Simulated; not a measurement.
## TiO: changes ranked by their effect on the pressure

```yaml
crystal:
  lattice:
    - [0.00000, 2.14650, 2.14650]
    - [2.14650, 0.00000, 2.14650]
    - [2.14650, 2.14650, 0.00000]
  atoms:
    - { symbol: Ti, position: [0.00000, 0.00000, 0.00000] }
    - { symbol: O, position: [0.50000, 0.50000, 0.50000] }
```

Atoms are numbered in the order listed.

The cell is COD entry 1536851, as deposited and not checked against the literature; nothing was relaxed.

These are results of DFT, PBE, all-electron LAPW, scalar-relativistic, not measurements.

The runs use a Γ-centred 16×16×16 k mesh, Fermi–Dirac smearing of 0.08 eV, basis error target 0.5 meV/atom, no spin polarisation.

In this reference run the pressure is -1.7 GPa (positive in compression). Each change below is made alone, on the same k mesh, with fractional coordinates held unless an atom is moved; x, y and z are the Cartesian axes.

Problem. Order the changes by the shift of the pressure, most negative first.
A. z strained by -1.5 % at fixed volume
B. atom 2 (O) moved by (0.0000, 0.0000, 0.0800) Å
C. volume scaled by 1.03
D. volume scaled by 0.97

Solution. C (-5.9 GPa), A (+0.3 GPa), B (+0.8 GPa), D (+7.0 GPa).

Cost: 5 timed runs behind this (inputs of 2 atoms) took 47 s to 2.2 min of wall time each (median 65 s), on one thread of Arm Neoverse N1 (where recorded). Some hosts were shared, and the program was a development build.
